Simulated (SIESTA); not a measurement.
Write the native input for SIESTA 5.4.2 that does the following.

* Task: relaxation of cell and atoms
* Functional: PBE
* Potentials or basis: PseudoDojo 0.4 standard (PBE files)
* Basis: DZP (energy shift 0.003 Ry)
* Grid cutoff: 500 Ry
* Energy shift: 0.003 Ry
* k mesh: 8 × 8 × 8
* Occupations: fermi-dirac, width 0.05 eV
* Spin: no spin polarisation
* Target pressure: 30 GPa
* optimiser: CG
* force tolerance: 0.01 eV/Å

The system is Si.

```
Si
1.0
     0.00000    2.72185    2.72185
     2.72185    0.00000    2.72185
     2.72185    2.72185    0.00000
Si
2
Direct
  0.50000 0.50000 0.50000
  0.75000 0.75000 0.75000
```

The input as run:

Si.fdf

```
SystemName                      Si
SystemLabel                     Si
NumberOfSpecies                 1
NumberOfAtoms                   2
%block ChemicalSpeciesLabel
  1  14 Si
%endblock ChemicalSpeciesLabel

LatticeConstant                 1.0 Ang
%block LatticeVectors
     0.0000000000     2.7218511865     2.7218511865
     2.7218511865     0.0000000000     2.7218511865
     2.7218511865     2.7218511865     0.0000000000
%endblock LatticeVectors
AtomicCoordinatesFormat         Ang
%block AtomicCoordinatesAndAtomicSpecies
     2.7218511865     2.7218511865     2.7218511865  1
     4.0827767798     4.0827767798     4.0827767798  1
%endblock AtomicCoordinatesAndAtomicSpecies

%block kgrid.MonkhorstPack
    8   0   0  0.0
    0   8   0  0.0
    0   0   8  0.0
%endblock kgrid.MonkhorstPack
XC.Functional                   GGA
XC.Authors                      PBE
PAO.BasisSize                   DZP
PAO.EnergyShift                 0.003 Ry
Mesh.Cutoff                     500 Ry
OccupationFunction              FD
ElectronicTemperature           0.05 eV
MaxSCFIterations                120
SCF.MustConverge                false
SCF.Mixer.Method                Pulay
SCF.Mixer.Weight                0.25
SCF.Mixer.History               8
SCF.DM.Tolerance                5.0e-05
SCF.H.Tolerance                 1.0e-03 eV
WriteForces                     true
Charge.Mulliken                 end
MD.TypeOfRun                    CG
MD.Steps                        40
MD.MaxForceTol                  0.01 eV/Ang
MD.MaxDispl                     0.1 Ang
WriteCoorStep                   true
AtomCoorFormatOut               Fractional
MD.VariableCell                 true
MD.MaxStressTol                 0.1 GPa
Target.Pressure                 30 GPa
```

Potentials or basis: PseudoDojo 0.4 standard (PBE files), DZP (energy shift 0.003 Ry).

The run is started by

```bash
$ siesta Si.fdf > Si.out 2>&1
```

Results of the run:

The relaxed volume is 16.66 Å³/atom, the relaxed cell is a = 3.612 Å, b = 3.612 Å, c = 3.612 Å, α = 60.00°, β = 60.00°, γ = 60.00° and the space group after relaxing (to 0.05 Å) is Fd-3m (No. 227). The energy change on relaxing (the enthalpy is what falls) is +311.8 meV/atom and the ionic steps are 12. The pressure after relaxing is 29.9 GPa and the band gap on the k mesh is 0.29 eV, indirect (least direct gap 2.63 eV).

Caveat: the volume moved by over 15 %; the basis of atomic orbitals isn't converged, which shifts pressures, moduli and gaps.

It took 6.9 min on 1 thread of Intel(R) Xeon(R) Platinum 8488C (Sapphire Rapids) (shared host), peak memory 0.3 GiB.
